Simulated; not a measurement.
# AlNi3: the effect of functional

The system is AlNi3.

```
Ni Al
1.0
     3.47544    0.00000    0.00000
     0.00000    3.47544    0.00000
     0.00000    0.00000    3.47544
Ni Al
3 1
Direct
  0.50000 0.50000 0.00000
  0.50000 0.00000 0.50000
  0.00000 0.50000 0.50000
  0.00000 0.00000 0.00000
```

The cell is a database's computed one.

The cell isn't the ideal one: volume scaled by 0.96.

Alike in all runs:

- Program: an electronic-structure code
- Task: single point
- Potentials or basis: all-electron LAPW, scalar-relativistic
- Cutoff: 296 eV (chosen from the basis error)
- Basis error allowed: 0.002 eV/atom
- k mesh: 8 × 8 × 8
- Occupations: fermi-dirac, width 0.05 eV
- Spin: collinear spin, ferromagnetic start
- Starting moments: [1.0, 1.0, 1.0, 0.0] μB

```tsv
functional	pressure (GPa)	moment (μB)
LDA	?	?
PBEsol	8.2	0.62
r2SCAN	9.7	0.86
```

What does the run with functional LDA give?

Pressure 0.9 GPa; moment 0.42 μB.

Time and hardware: 3 timed runs behind this (inputs of 4 atoms) needed 12 to 19 s of wall time each, on 4 threads of Intel Xeon Platinum 8488C (Sapphire Rapids). The hosts were shared, and the program was a development build.
